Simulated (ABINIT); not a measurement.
AlAs:

```xyz
2
Lattice="0.0000 2.8304 2.8304 2.8304 0.0000 2.8304 2.8304 2.8304 0.0000" Properties=species:S:1:pos:R:3 pbc="T T T"
As    4.2456    4.2456    4.2456
Al    0.0000    0.0000    0.0000
```

Base run:

* Program: ABINIT 10.8.3 (patched build)
* Functional: LDA
* Potentials or basis: PseudoDojo NC SR LDA v0.4.1 standard
* Cutoff: 1088 eV
* k mesh: 6 × 6 × 6
* Occupations: fermi-dirac, width 0.05 eV
* Spin: no spin polarisation

Its results: band gap on the k mesh 1.35 eV, indirect (least direct gap 1.84 eV).

The run is repeated on the same cell with these changes: functional from LDA to PBE; potentials or basis from PseudoDojo NC SR LDA v0.4.1 standard to PseudoDojo NC SR PBE v0.4.1 standard; cutoff from 1088 eV to 1034 eV. What comes out?

Band gap on the k mesh 1.44 eV, indirect (least direct gap 2.04 eV).

A k mesh can miss the band edges.

Wall-clock times with 2 atoms in the input: LDA single point, 7.2 s on 4 MPI ranks of Arm Neoverse V2; PBE single point, 9.1 s on 4 MPI ranks of Arm Neoverse V1. This isn't a like-for-like benchmark. The hosts were shared, so the times are rough.
